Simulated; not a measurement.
This script for cell relaxations under several functionals of O, space group Fd-3m with the DFT code, driven from Python holds a mistake.

`o_lattice.py`:
```python
"""Relaxed cell of O under several functionals."""

import warnings

import dft as az
import numpy as np

def edges_and_angles(cell):
    cell = np.asarray(cell)
    a, b, c = np.linalg.norm(cell, axis=1)
    cosines = cell[1] @ cell[2] / (b * c), cell[0] @ cell[2] / (a * c), cell[0] @ cell[1] / (a * b)
    return (a, b, c, *np.degrees(np.arccos(cosines)))

warnings.simplefilter("ignore", az.DeckWarning)

xtal = (
    az.Lattice.fcc(4.341713)
    .space_group(227, origin_choice=1)
    .atom("O", (0.25, 0.75, 0.25))
    .primitive()
)

base = (
    xtal.calculation()
    .accuracy("medium")
    .mixing("broyden", preconditioner="resta")
    .basis(260, density_ratio=6)
    .scf(tolerance=1e-06)
    .initial_density(normalization="atom")
    .occupations(az.OccupationsMethod.FIXED)
    .kpoints(length=13)
    .relax(cell=True, force_tolerance=0.001, max_steps=60)
)

levels = [("pbesol", "d3bj"), ("blyp", "d3bj"), ("pbesol", "none")]
print("level            a       b       c    alpha   beta  gamma  V/atom  steps")
for name, dispersion in levels:
    seen = []
    run = base.functional(name, dispersion=dispersion).session().plan()
    out = run.execute(on_event=lambda e: seen.append(e) if e["event"] == "relax_step" else None)
    cell = out.lattice.cell_ang
    label = name if dispersion == "none" else f"{name}+{dispersion}"
    print("{:13s} {:7.4f} {:7.4f} {:7.4f} {:6.2f} {:6.2f} {:6.2f}".format(label, *edges_and_angles(cell)), f"{abs(np.linalg.det(cell)) / len(out.lattice.sites):7.3f} {len(seen):5d}")
```

```console
$ python o_lattice.py
level            a       b       c    alpha   beta  gamma  V/atom  steps
RunWarning: iter 1: σ=0 fill of 6 bands saw a band overlap (occupied 3.9127 eV > unoccupied 2.8117 eV) — on an unconverged iterate often a transient of an unconverged empty band; one that stands at [...]
RunWarning: a fill by count may have filled part of one level: at k-index 2 the highest filled band, 3.892174 eV, and the lowest empty band, 3.892174 eV, stand 5.773e-15 eV apart, within the solve's [...]
RunWarning: the bands overlap at the fill by count (6 filled at each k-point of a channel): the highest filled level, 3.892174 eV at k-index 2, stands 1.2439 eV over the lowest empty one, 2.648264 eV [...]
pbesol+d3bj    3.0383  3.0383  3.0383  60.00  60.00  60.00   9.916    18
blyp+d3bj      3.0562  3.0562  3.0562  60.00  60.00  60.00  10.092     9
pbesol         3.0389  3.0389  3.0389  60.00  60.00  60.00   9.922    18
```
(Warnings from the package without file and line, shortened, repeats left out.)

No error stopped it. What is wrong with the input all the same?

The fault: fixed occupations, though the bands overlap at this level of theory. The change:

```diff
--- before
+++ after
@@ -29,3 +29,3 @@
     .initial_density(normalization="atom")
-    .occupations(az.OccupationsMethod.FIXED)
+    .occupations("fermi_dirac", width=0.1)
     .kpoints(length=13)
```

After the fix:

```console
$ python o_lattice.py
level            a       b       c    alpha   beta  gamma  V/atom  steps
pbesol+d3bj    3.0422  3.0422  3.0422  60.00  60.00  60.00   9.954     7
blyp+d3bj      3.0612  3.0612  3.0612  60.00  60.00  60.00  10.142     8
pbesol         3.0429  3.0429  3.0429  60.00  60.00  60.00   9.961     6
```

Caveats:
- The settings weren't tested for convergence.
- The cutoff lies under the one recommended for these potentials.
- Forces vanish by symmetry, so the ions can't move, and the end may be a saddle.
- BLYP and dispersion corrections can be off by several per cent in the lattices of metals, and by several GPa in the pressure at a fixed cell.
- For a metal this mesh is far too coarse, so the numbers only illustrate the procedure.
- The program warned that this SCF threshold is loose for forces or stresses.
- Edges and angles are those of the cell as typed, here a primitive one, not of the conventional cell.
- No spin polarisation was allowed.
- This isn't the structure that O takes at ambient conditions.
- The script silences the warnings on its input, which a real study should read.
- Finished in 6.7 s on 1 thread of Intel(R) Xeon(R) Platinum 8175M CPU @ 2.50GHz (Skylake/Cascade Lake) (shared host), peak memory 0.34 GiB.
